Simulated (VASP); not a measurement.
A run of VASP 6.6.1 is set up as follows.

File INCAR:

```
PREC     = Accurate       # precision mode
ENCUT    = 520            # plane-wave cutoff, eV
EDIFF    = 1E-6           # SCF threshold, eV
ISMEAR   = 0              # smearing method
SIGMA    = 0.1            # smearing width, eV
LREAL    = F              # projectors in reciprocal space
LASPH    = T              # aspherical terms in the spheres
NELM     = 80             # most SCF steps
ALGO     = Normal         # electronic algorithm
ISIF     = 2              # what is computed and relaxed
LWAVE    = F              # write WAVECAR
LCHARG   = T              # write CHGCAR
GGA      = PS             # functional
LELF     = T              # ELF
LVHAR    = T            
NBANDS   = 16             # bands
```

The input KPOINTS:

```
Automatic mesh
0
Gamma
  6 6 6
```

POSCAR

```
YS
1.0
    0.0000000000      2.7436500000      2.7436500000
    2.7436500000      0.0000000000      2.7436500000
    2.7436500000      2.7436500000      0.0000000000
Y S
1 1
Direct
    0.5000000000      0.5000000000      0.5000000000
    0.0000000000      0.0000000000      0.0000000000
```

Potentials or basis: VASP PAW PBE potentials, release 64 (Y_sv, S).

Launch:

```bash
$ cat potpaw_PBE.64/Y_sv/POTCAR potpaw_PBE.64/S/POTCAR > POTCAR
$ mpirun -np 1 vasp_std > vasp.out
```

Task: Estimate the band gap on the k mesh.

Result: None (metal or under the smearing width).

Task: What does it give for the pressure?

Result: -1.6 GPa.

Caveat: the PAW data sets were made with another functional, which shifts forces and pressure a little.

Timing: the PBEsol single point behind this (2 atoms in its input) took 9 s on one MPI rank of Intel Xeon 6975P-C (Granite Rapids). The host was shared, so the time is rough.
